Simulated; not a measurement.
# TaSeS (P3m1): one cell, many starting occupations, part 2 of 3

Task: map the metastable states of TaSeS (P3m1) by varying the start. Cell and atoms stay fixed.

DFT PBE+U (U = 5 eV, J = 0.5 eV on Ta d), plane waves, PAW, no spin–orbit coupling unless a run says so. Earlier steps stand in the parts before.

## 4. Random orbitals: single harmonics, first filling

Input file input.yaml:

```yaml
crystal:
  lattice:
    - [3.43332823, 0.0, 0.0]
    - [-1.71666411, 2.97334946, 0.0]
    - [0.0, 0.0, 6.39995085]
  atoms:
    - { symbol: S, position: [0.3333333333, 0.6666666667, 0.245495] }
    - { symbol: Se, position: [0.6666666667, 0.3333333333, 0.743908] }
    - { symbol: Ta, position: [0.0, 0.0, 0.010597], spin: 1.0 }
basis:
  ecutwfc: 420
  ecutrho_ratio: 4
kpoints:
  mp_grid: { grid: [6, 6, 3] }
hamiltonian:
  xc: pbe
  hubbard:
    sites:
      - { site: 2, l: d, u: 5.0, j: 0.5, starting_ns: [{ spin: up, occupation_matrix: s2up }, { spin: down, occupation_matrix: s2down }] }
    occupation_matrices:
      s2up:
        matrix:
          - [0.02, 0.0, 0.0, 0.0, 0.0]
          - [0.0, 0.02, 0.0, 0.0, 0.0]
          - [0.0, 0.0, 0.02, 0.0, 0.0]
          - [0.0, 0.0, 0.0, 0.02, 0.0]
          - [0.0, 0.0, 0.0, 0.0, 0.97]
      s2down:
        matrix:
          - [0.02, 0.0, 0.0, 0.0, 0.0]
          - [0.0, 0.02, 0.0, 0.0, 0.0]
          - [0.0, 0.0, 0.02, 0.0, 0.0]
          - [0.0, 0.0, 0.0, 0.02, 0.0]
          - [0.0, 0.0, 0.0, 0.0, 0.02]
    ns_hold: { iters: 12 }
scf:
  occupations: { method: gaussian, width: 0.05 }
  lower_state_search: "off"
  max_iter: 150
output:
  forces: true
  stress: true
  eigenvalues: true
  populations: true
  hubbard: { sites: [{ site: 2, l: d }] }
  write_density: true
  write_potential: true
  elf: true
  volumetric_format: npy
magnetization:
  spin_polarized: true
```

The typed matrices put 0.97 on the chosen orbitals and 0.02 on the others, and are held for 12 cycles.

The run is started by

```bash
$ dft run input.yaml --threads 2 --pin off --max-ram 3072MiB --backend cpu --events-out ev --progress --plain --runs-dir out
```

The log of the run, shortened:

```text
Warning: crystal.symmetry: narrowed to the stabiliser of the occupation matrices — unitary ops 6 → 2; lowered by the specified shell (site 2, l: d); largest admitted image defect 3.2e-9, smallest excluded 7.1e-1 — at a splitting's scale: the group the occupation matrices' own texture admits
Warning: RAYON_NUM_THREADS=2 ignored (pool sized by the plan → 2); use --threads N
S: projections on atomic orbitals take those of the free atom [Ne] 3s2 3p4, of charge +0.00 (hamiltonian.pseudopotentials.projection_atoms); the dataset's partial waves leave at most 1.6e-7 of an orbital's norm unspanned inside its sphere
[...]
WARN: hamiltonian.hubbard: on 1 of 2 specified blocks the occupation matrix of this SCF's result fails the test of the specified filling. At site 2 ↑ (sites count from 0 in the list of atoms of the cell that this SCF solves) the least filled combination of the orbitals specified full has [...]
     2     Ta     12.2821     1.2583
  spilling = 0.005379 (of n_electrons = 35.000000)
--- Occupation matrices: 1 shell (run DFT+U table (all-electron-ortho-atomic); ε = 1.33e-3) ---
  Ta2 d_5D: site group C3v (3m)
  Ta2 d_5D up     Tr n = 2.4656  λ = 0.397 0.397 0.512 0.580 0.580  [2× xy 0.33 E(1.00) | z2 1.00 A1(1.00) | 2× xz 0.33 E(1.00)]
  Ta2 d_5D dn     Tr n = 1.2329  λ = 0.142 0.153 0.153 0.393 0.393  [z2 1.00 A1(1.00) | 2× x2-y2 0.33 E(1.00) | 2× yz 0.33 E(1.00)]
  specified occupation → Ta2 d_5D up: matrix, ‖Δ‖_F = 1.1038, Tr Δ = -1.4156, displaced = 1.2247, d_λ = 0.9961; orbital distance = 1.0740
  specified occupation → Ta2 d_5D dn: matrix, ‖Δ‖_F = 0.5729, Tr Δ = -1.1329, displaced = 0.5665, d_λ = 0.5729; orbital distance = 0.0000
  Tr n, λ and their labels are of the run-group-symmetrised matrices; stabiliser: 6 of 12 elements of G0×{1,Θ} (closed), max defect 3.3e-5 at τ = 2.8e-4
```

Run time: 36 s. Hardware: 2 threads of Arm Neoverse V2, shared host; peak memory 0.47 GiB.

Result: no gap, pressure 4.7 GPa, moments in spheres S -0.06; Se -0.12; Ta 0.67 μB, largest force component 0.10 eV/Å, 2 symmetry operations imposed. The program reports that the typed filling wasn't kept.

How the shells are filled (orbitals counted by the eigenvalues of the occupation matrices):

```tsv
shell	channel	electrons	over 0.8	0.2 to 0.8	under 0.2
Ta 5d (atom 3)	up	2.47	0	5	0
Ta 5d (atom 3)	down	1.23	0	2	3
```

Density in a lattice plane of the grid's cell (edges 3.43 and 6.40 Å, at 0.000 of the third edge), which holds Ta.

Ten even steps from '0' (0.01 e/Å³) to '9' (4.33 e/Å³):
```
995200000259
542100000124
110000000001
000000110000
000001110000
000000100000
000000000000
000000000000
000000000000
000000000000
000000000000
000000000000
000000000000
000000000000
000001110000
000000100000
211000000011
863100000136
997200000279
798200000289
```
Columns run along the first of these edges and rows up along the second, over one cell in 12 and 20 even steps from the bottom left corner. Atoms in the plane (fractional): Ta at (0.00, 0.01).

ELF in the same plane.

Values, 12 rows by 6 columns:
```
0.69 0.53 0.26 0.50 0.26 0.53
0.15 0.22 0.63 0.69 0.63 0.22
0.14 0.34 0.69 0.73 0.69 0.34
0.06 0.20 0.65 0.75 0.65 0.20
0.02 0.06 0.37 0.54 0.37 0.06
0.00 0.01 0.03 0.04 0.03 0.01
0.01 0.04 0.22 0.35 0.22 0.04
0.06 0.17 0.62 0.75 0.62 0.16
0.12 0.30 0.72 0.78 0.72 0.30
0.28 0.19 0.59 0.73 0.59 0.19
0.61 0.66 0.20 0.48 0.20 0.66
0.00 0.74 0.12 0.29 0.12 0.74
```
Columns run along the first of these edges and rows up along the second, over one cell in 6 and 12 even steps from the bottom left corner. Atoms in the plane (fractional): Ta at (0.00, 0.01).

Both are smooth fields of the valence electrons: close to the nuclei they are not physical.

Spin density (up less down) in a lattice plane of the grid's cell (edges 3.43 and 6.40 Å, at 0.000 of the third edge), which holds Ta.

Values in e/Å³, 12 rows by 6 columns:
```
 0.21  0.13  0.04  0.02  0.04  0.13
 0.11  0.06  0.01 -0.01  0.01  0.06
 0.03  0.01 -0.01 -0.03 -0.01  0.01
 0.00  0.00 -0.01 -0.02 -0.01  0.00
 0.00  0.00  0.00  0.00  0.00  0.00
 0.00  0.00  0.00  0.00  0.00  0.00
 0.00  0.00  0.00  0.00  0.00  0.00
 0.01  0.00  0.00 -0.01  0.00  0.00
 0.04  0.03  0.00 -0.02  0.00  0.03
 0.15  0.08  0.02  0.00  0.02  0.08
 0.15  0.14  0.04  0.02  0.04  0.14
 0.08  0.15  0.06  0.03  0.06  0.15
```
Columns run along the first of these edges and rows up along the second, over one cell in 6 and 12 even steps from the bottom left corner. Atoms in the plane (fractional): Ta at (0.00, 0.01).

The highest ELF values outside the cores: 0.93 beside S, off the lines to its neighbours, 0.9 Å from S; 0.88 beside Se, off the lines to its neighbours, 1.0 Å from Se; 0.87 on the S–Ta line, 0.8 Å from S.

ELF in the plane through atom 1 (S) and two of its nearest Ta neighbours, 7.2 Å on a side, that atom in the middle and its first bond to the right.

Ten even steps from ' ' (0.01) to '@' (0.90):
```
..--**####****==--::..::::::----::::==**%%%%%%%%##
--##@@@@@@%%%%##++..::++####++::::++##%%%%%%%%@@@@
**@@@@**::==%%%%++::**##++++##++::**%%##==::==%%@@
##@@@@==  ::%%@@**::##**....##**::**%%##==::==##%%
##@@@@@@##%%@@%%++::++%%######--..++##########%%##
==%%@@@@@@@@%%**--....--==--::..::==**####%%%%##++
  ::++******--....::++++++++==----::::::----==--::
                ::##%%@@@@%%%%##==....==++++--::::
::::..        ..**%%@@##==++%%%%++::++%%****##==::
##%%##==..    --%%@@%%--  ::%%@@++--##**..::##++::
%%@@@@%%==..  ::##@@@@%%++##@@@@++::**##**####==::
%%@@@@%%**::  ..++%%@@@@@@@@%%##--..::==++++--..::
%%%%%%%%**::    ..==**####**==::..::--====--------
######++--            ......    ::**%%@@@@%%##**--
====--::      ......          ..**%%@@%%**##%%%%==
::::....  ..--++####++--      --%%@@%%::  --%%%%==
::::::....--**%%%%@@%%##--    --%%@@@@**--**@@@@==
::::::::::++##%%@@@@@@%%**..  ..**@@@@@@@@@@@@##--
::::::::--++##%%%%%%%%%%**..    ::**%%%%%%##++--..
```
Atoms in the plane (Å from the middle): S (2.4, -2.5), Se (2.7, 2.6), S (0.0, 0.0), Ta (2.5, 0.0), S (-2.4, 2.5), Ta (0.1, 2.5).

## 5. Random orbitals: fully mixed, first filling

Changes to input.yaml since step 4:

```diff
@@ -22,7 +22,7 @@
         matrix:
-          - [0.02, 0.0, 0.0, 0.0, 0.0]
-          - [0.0, 0.02, 0.0, 0.0, 0.0]
-          - [0.0, 0.0, 0.02, 0.0, 0.0]
-          - [0.0, 0.0, 0.0, 0.02, 0.0]
-          - [0.0, 0.0, 0.0, 0.0, 0.97]
+          - [0.2567, -0.11361, 0.12782, 0.14202, 0.34558]
+          - [-0.11361, 0.07453, -0.06135, -0.06817, -0.16588]
+          - [0.12782, -0.06135, 0.08902, 0.07669, 0.18661]
+          - [0.14202, -0.06817, 0.07669, 0.10521, 0.20735]
+          - [0.34558, -0.16588, 0.18661, 0.20735, 0.52454]
       s2down:
@@ -34,3 +34,3 @@
           - [0.0, 0.0, 0.0, 0.0, 0.02]
-    ns_hold: { iters: 12 }
+    ns_hold: until_converged
 scf:
```

The typed matrices are held until the SCF converges, then released.

The run is started by

```bash
$ dft run input.yaml --threads 2 --pin off --max-ram 3072MiB --backend cpu --events-out ev --progress --plain --runs-dir out
```

The log of the run, shortened:

```text
Warning: crystal.symmetry: narrowed to the stabiliser of the occupation matrices — unitary ops 6 → 1; lowered by the specified shell (site 2, l: d); largest admitted image defect 2.2e-16, smallest excluded 3.9e-1 — at a splitting's scale: the group the occupation matrices' own texture admits
Warning: RAYON_NUM_THREADS=2 ignored (pool sized by the plan → 2); use --threads N
S: projections on atomic orbitals take those of the free atom [Ne] 3s2 3p4, of charge +0.00 (hamiltonian.pseudopotentials.projection_atoms); the dataset's partial waves leave at most 1.6e-7 of an orbital's norm unspanned inside its sphere
[...]
WARN: hamiltonian.hubbard: on 1 of 2 specified blocks the occupation matrix of this SCF's result fails the test of the specified filling. At site 2 ↑ (sites count from 0 in the list of atoms of the cell that this SCF solves) the least filled combination of the orbitals specified full has [...]
     2     Ta     12.2821     1.2583
  spilling = 0.005379 (of n_electrons = 35.000000)
--- Occupation matrices: 1 shell (run DFT+U table (all-electron-ortho-atomic); ε = 8.21e-3) ---
  Ta2 d_5D: site group C3v (3m)
  Ta2 d_5D up     Tr n = 2.4656  λ = 0.397 0.397 0.512 0.580 0.580  [2× xy 0.33 E(1.00) | z2 1.00 A1(1.00) | 2× xz 0.33 E(1.00)]
  Ta2 d_5D dn     Tr n = 1.2329  λ = 0.142 0.153 0.153 0.393 0.393  [z2 1.00 A1(1.00) | 2× x2-y2 0.33 E(1.00) | 2× yz 0.33 E(1.00)]
  specified occupation → Ta2 d_5D up: matrix, ‖Δ‖_F = 1.0721, Tr Δ = -1.4156, displaced = 1.1877, d_λ = 0.9961; orbital distance = 1.0538
  specified occupation → Ta2 d_5D dn: matrix, ‖Δ‖_F = 0.5729, Tr Δ = -1.1329, displaced = 0.5665, d_λ = 0.5729; orbital distance = 0.0000
  Tr n, λ and their labels are of the run-group-symmetrised matrices; stabiliser: 6 of 12 elements of G0×{1,Θ} (closed), max defect 3.5e-5 at τ = 1.7e-3
```

Run time: 1.7 min. Hardware: 2 threads of Arm Neoverse V2, shared host; peak memory 0.7 GiB.

Result: no gap, pressure 4.7 GPa, moments in spheres S -0.06; Se -0.12; Ta 0.67 μB, largest force component 0.10 eV/Å, 1 symmetry operation imposed. The program reports that the typed filling wasn't kept.

The shells' filling, with natural orbitals sorted by occupation:

```tsv
shell	channel	electrons	over 0.8	0.2 to 0.8	under 0.2
Ta 5d (atom 3)	up	2.47	0	5	0
Ta 5d (atom 3)	down	1.23	0	2	3
```

Density in a lattice plane of the grid's cell (edges 3.43 and 6.40 Å, at 0.000 of the third edge), which holds Ta.

Ten even steps from ' ' (0.01 e/Å³) to '@' (4.33 e/Å³):
```
@@@@++::          ::++@@
++==::..          ..::==
....                  ..
            ....        
          ......        
            ..          
                        
                        
                        
                        
                        
                        
                        
                        
          ......        
            ..          
::....              ....
%%**--..          ..--**
@@@@##::          ::##@@
##@@%%::          ::%%@@
```
Columns run along the first of these edges and rows up along the second, over one cell in 12 and 20 even steps from the bottom left corner. Atoms in the plane (fractional): Ta at (0.00, 0.01).

ELF in the same plane.

Values, 12 rows by 6 columns:
```
0.69 0.53 0.26 0.50 0.26 0.53
0.15 0.22 0.63 0.69 0.63 0.22
0.14 0.34 0.69 0.73 0.69 0.34
0.06 0.20 0.65 0.75 0.65 0.20
0.02 0.06 0.37 0.54 0.37 0.06
0.00 0.01 0.03 0.04 0.03 0.01
0.01 0.04 0.22 0.35 0.22 0.04
0.06 0.17 0.62 0.75 0.62 0.16
0.12 0.30 0.72 0.78 0.72 0.30
0.28 0.19 0.59 0.73 0.59 0.19
0.61 0.66 0.20 0.48 0.20 0.66
0.00 0.74 0.12 0.29 0.12 0.74
```
Columns run along the first of these edges and rows up along the second, over one cell in 6 and 12 even steps from the bottom left corner. Atoms in the plane (fractional): Ta at (0.00, 0.01).

Both are smooth fields of the valence electrons: close to the nuclei they are not physical.

Spin density (up less down) in a lattice plane of the grid's cell (edges 3.43 and 6.40 Å, at 0.000 of the third edge), which holds Ta.

Ten even steps from '0' (-0.03 e/Å³) to '9' (0.23 e/Å³):
```
666432223466
985321112358
654211111245
332110001123
221100000112
111000000011
111000000011
111111111111
111111111111
111111111111
111111111111
111111111111
111110001111
111110001111
222110001122
443210001234
864321112346
876422122467
456532223565
447532223574
```
Columns run along the first of these edges and rows up along the second, over one cell in 12 and 20 even steps from the bottom left corner. Atoms in the plane (fractional): Ta at (0.00, 0.01).

The highest ELF values outside the cores: 0.93 beside S, off the lines to its neighbours, 0.9 Å from S; 0.88 beside Se, off the lines to its neighbours, 1.0 Å from Se; 0.87 on the S–Ta line, 0.8 Å from S.

ELF in the plane through atom 1 (S) and two of its nearest Ta neighbours, 7.2 Å on a side, that atom in the middle and its first bond to the right.

Ten even steps from '0' (0.01) to '9' (0.90):
```
1367766432122233224688887
3799988751257752257888899
6996248852675575268742489
7994028962761176268742478
7999789852587773157777787
4899998631134321246778875
0256663112555543322233432
0000000027899887411455322
2210000168974588525866742
7874100389830289537612752
8998410279985799526767742
8998620158999987312455312
8888620014677642123443333
7775300000011100268998763
4432000111000001689867884
2211013577530003898203884
2221136889873003899636994
2222257899986101699999973
2222357888886100268887531
```
Atoms in the plane (Å from the middle): S (2.4, -2.5), Se (2.7, 2.6), S (0.0, 0.0), Ta (2.5, 0.0), S (-2.4, 2.5), Ta (0.1, 2.5).

## 6. Random orbitals: drawn by pairs, first filling

Changes to input.yaml since step 5:

```diff
@@ -22,7 +22,7 @@
         matrix:
-          - [0.2567, -0.11361, 0.12782, 0.14202, 0.34558]
-          - [-0.11361, 0.07453, -0.06135, -0.06817, -0.16588]
-          - [0.12782, -0.06135, 0.08902, 0.07669, 0.18661]
-          - [0.14202, -0.06817, 0.07669, 0.10521, 0.20735]
-          - [0.34558, -0.16588, 0.18661, 0.20735, 0.52454]
+          - [0.02, 0.0, 0.0, 0.0, 0.0]
+          - [0.0, 0.25587, 0.0, 0.0, 0.41042]
+          - [0.0, 0.0, 0.02, 0.0, 0.0]
+          - [0.0, 0.0, 0.0, 0.02, 0.0]
+          - [0.0, 0.41042, 0.0, 0.0, 0.73413]
       s2down:
@@ -45,6 +45,2 @@
   hubbard: { sites: [{ site: 2, l: d }] }
-  write_density: true
-  write_potential: true
-  elf: true
-  volumetric_format: npy
 magnetization:
```

The typed matrices are held until the SCF converges, then released.

The run is started by

```bash
$ dft run input.yaml --threads 2 --pin off --max-ram 3072MiB --backend cpu --events-out ev --progress --plain --runs-dir out
```

The log of the run, shortened:

```text
Warning: crystal.symmetry: narrowed to the stabiliser of the occupation matrices — unitary ops 6 → 2; lowered by the specified shell (site 2, l: d); largest admitted image defect 2.4e-9, smallest excluded 5.4e-1 — at a splitting's scale: the group the occupation matrices' own texture admits
Warning: RAYON_NUM_THREADS=2 ignored (pool sized by the plan → 2); use --threads N
S: projections on atomic orbitals take those of the free atom [Ne] 3s2 3p4, of charge +0.00 (hamiltonian.pseudopotentials.projection_atoms); the dataset's partial waves leave at most 1.6e-7 of an orbital's norm unspanned inside its sphere
[...]
WARN: hamiltonian.hubbard: on 1 of 2 specified blocks the occupation matrix of this SCF's result fails the test of the specified filling. At site 2 ↑ (sites count from 0 in the list of atoms of the cell that this SCF solves) the least filled combination of the orbitals specified full has [...]
     2     Ta     12.2821     1.2583
  spilling = 0.005379 (of n_electrons = 35.000000)
--- Occupation matrices: 1 shell (run DFT+U table (all-electron-ortho-atomic); ε = 1.15e-3) ---
  Ta2 d_5D: site group C3v (3m)
  Ta2 d_5D up     Tr n = 2.4656  λ = 0.397 0.397 0.512 0.579 0.580  [2× xy 0.33 E(1.00) | z2 1.00 A1(1.00) | 2× xz 0.33 E(1.00)]
  Ta2 d_5D dn     Tr n = 1.2329  λ = 0.142 0.153 0.153 0.393 0.393  [z2 1.00 A1(1.00) | 2× xy 0.33 E(1.00) | 2× xz 0.33 E(1.00)]
  specified occupation → Ta2 d_5D up: matrix, ‖Δ‖_F = 1.1551, Tr Δ = -1.4156, displaced = 1.2786, d_λ = 0.9961; orbital distance = 1.2200
  specified occupation → Ta2 d_5D dn: matrix, ‖Δ‖_F = 0.5729, Tr Δ = -1.1329, displaced = 0.5665, d_λ = 0.5729; orbital distance = 0.0000
  Tr n, λ and their labels are of the run-group-symmetrised matrices; stabiliser: 6 of 12 elements of G0×{1,Θ} (closed), max defect 4.7e-5 at τ = 2.4e-4
```

Run time: 34 s. Hardware: 2 threads of Arm Neoverse V2, shared host; peak memory 0.47 GiB.

End state: no gap, pressure 4.7 GPa, moments in spheres S -0.06; Se -0.12; Ta 0.67 μB, largest force component 0.10 eV/Å, 2 symmetry operations imposed. The program reports that the typed filling wasn't kept.

How the shells are filled (orbitals counted by the eigenvalues of the occupation matrices):

```tsv
shell	channel	electrons	over 0.8	0.2 to 0.8	under 0.2
Ta 5d (atom 3)	up	2.47	0	5	0
Ta 5d (atom 3)	down	1.23	0	2	3
```

(Continued in part 3 of 3.)
